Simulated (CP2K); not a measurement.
Write the native input for CP2K 2026.2 that does the following.

```
Task                                : single point
Functional                          : PBEsol
Potentials or basis                 : GTH_POTENTIALS Ni GTH-PBE-q18; POTENTIAL_UZH O GTH-PBE-q6; TZVP-MOLOPT-SR-GTH, TZVP-MOLOPT-PBE-GTH basis
Density cutoff                      : 8163 eV
k mesh                              : 11 × 11 × 6
Occupations                         : fermi-dirac, width 0.05 eV
Spin                                : collinear spin, ferromagnetic start
Starting moments                    : [1.0, 0.0, 0.0] μB
SCF solver                          : diagonalisation with k points
Quickstep method                    : GPW
EPS_DEFAULT                         : 1.0E-10
EPS_SCF                             : 1.0E-6
MAX_SCF                             : 150
SCF_GUESS                           : ATOMIC
k points reduced by the point group : yes
Mesh centred on Gamma               : yes
CHOLESKY                            : OFF
EPS_EIGVAL                          : 1.0E-7
MIXING METHOD                       : PULAY_MIXING
MIXING ALPHA                        : 0.4
NBUFFER                             : 6
NGRIDS                              : 4
Basis sets                          : Ni TZVP-MOLOPT-SR-GTH-q18, O TZVP-MOLOPT-PBE-GTH-q6
Potentials                          : Ni GTH-PBE-q18 of GTH_POTENTIALS, O GTH-PBE-q6 of POTENTIAL_UZH
MULTIPLICITY of the start           : 3
ADDED_MOS                           : [15, 17]
REL_CUTOFF (Ry)                     : 60 Ry
MIXING BETA (1/bohr)                : 1.5 1/bohr
CUTOFF of the grids                 : 600 Ry
```

The system is NiO2.

```
Ni O
1.0
     2.81464    0.00000    0.00000
     1.40785    2.43724    0.00000
    -1.39207   -0.80351    4.52531
Ni O
1 2
Direct
  0.00000 0.00000 0.00000
  0.26200 0.26200 0.76900
  0.73800 0.73800 0.23100
```

These files were run (other wordings do the same):

nio2_scf.inp

```
&GLOBAL
  PROJECT nio2_scf
  RUN_TYPE ENERGY_FORCE
  PRINT_LEVEL LOW
&END GLOBAL
&FORCE_EVAL
  METHOD QS
  STRESS_TENSOR ANALYTICAL
  &DFT
    BASIS_SET_FILE_NAME BASIS_MOLOPT_UCL
    BASIS_SET_FILE_NAME BASIS_MOLOPT_UZH
    POTENTIAL_FILE_NAME GTH_POTENTIALS
    UKS T
    MULTIPLICITY 3
    &MGRID
      CUTOFF 600
      REL_CUTOFF 60
      NGRIDS 4
    &END MGRID
    &QS
      METHOD GPW
      EPS_DEFAULT 1.0E-10
    &END QS
    &KPOINTS
      SCHEME MONKHORST-PACK 11 11 6
      GAMMA_CENTERED T
      SYMMETRY T
      SYMMETRY_BACKEND SPGLIB
    &END KPOINTS
    &SCF
      SCF_GUESS ATOMIC
      EPS_SCF 1.0E-6
      MAX_SCF 150
      ADDED_MOS 15 17
      CHOLESKY OFF
      EPS_EIGVAL 1.0E-7
      &DIAGONALIZATION ON
        ALGORITHM STANDARD
      &END DIAGONALIZATION
      &MIXING ON
        METHOD PULAY_MIXING
        ALPHA 0.4
        BETA 1.5
        NBUFFER 6
      &END MIXING
      &SMEAR ON
        METHOD FERMI_DIRAC
        ELECTRONIC_TEMPERATURE [K] 580.226
      &END SMEAR
    &END SCF
    &XC
      &XC_FUNCTIONAL
        &PBE
          PARAMETRIZATION PBESOL
        &END PBE
      &END XC_FUNCTIONAL
    &END XC
    &PRINT
      &KPOINTS ON
      &END KPOINTS
      &MULLIKEN ON
      &END MULLIKEN
      &MO ON
        ENERGIES T
        OCCUPATION_NUMBERS T
        &EACH
          QS_SCF 0
        &END EACH
        ADD_LAST NUMERIC
      &END MO
      &LOWDIN ON
      &END LOWDIN
      &HIRSHFELD ON
        SHAPE_FUNCTION DENSITY
      &END HIRSHFELD
      &E_DENSITY_CUBE ON
        STRIDE 2
      &END E_DENSITY_CUBE
      &V_HARTREE_CUBE ON
        STRIDE 2
      &END V_HARTREE_CUBE
      &ELF_CUBE ON
        STRIDE 2
      &END ELF_CUBE
    &END PRINT
  &END DFT
  &SUBSYS
    &CELL
      ABC 2.8146351438 2.8146351437 4.8022783058
      ALPHA_BETA_GAMMA 106.8505936527 106.8505936522 59.9874215643
      PERIODIC XYZ
    &END CELL
    &COORD
      SCALED
      Ni  0.0000000000 0.0000000000 0.0000000000
      O   0.2620000000 0.2620000000 0.7690000000
      O   0.7380000000 0.7380000000 0.2310000000
    &END COORD
    &KIND Ni
      BASIS_SET TZVP-MOLOPT-SR-GTH-q18
      POTENTIAL GTH-PBE-q18
      MAGNETIZATION 1.0
    &END KIND
    &KIND O
      BASIS_SET TZVP-MOLOPT-PBE-GTH-q6
      POTENTIAL GTH-PBE-q6
      POTENTIAL_FILE_NAME POTENTIAL_UZH
    &END KIND
    &PRINT
      &ATOMIC_COORDINATES ON
      &END ATOMIC_COORDINATES
      &CELL ON
      &END CELL
    &END PRINT
  &END SUBSYS
  &PRINT
    &FORCES ON
    &END FORCES
    &STRESS_TENSOR ON
    &END STRESS_TENSOR
  &END PRINT
&END FORCE_EVAL
```

Potentials or basis: GTH_POTENTIALS Ni GTH-PBE-q18; POTENTIAL_UZH O GTH-PBE-q6; TZVP-MOLOPT-SR-GTH, TZVP-MOLOPT-PBE-GTH basis.

Command:

```sh
$ OMP_NUM_THREADS=1 cp2k.psmp -i nio2_scf.inp -o nio2_scf.out
```

It gave:

```
Pressure          : -16.1 GPa
Largest force     : 1.946 eV/Å
Net moment        : 0.00 μB per cell
Absolute moment   : 0.00 μB per cell
Mulliken charges  : Ni +0.46; O -0.23 e
Hirshfeld charges : Ni +0.21; O -0.11 e
```

Caveat: Mulliken charges move with the basis; the potentials were made for another functional, which shifts forces and pressure; the basis of atomic orbitals isn't converged, which shifts pressures, moduli and gaps.

Run time: 4.4 min on 1 thread of Arm Neoverse V1 (shared host), peak memory 0.49 GiB.
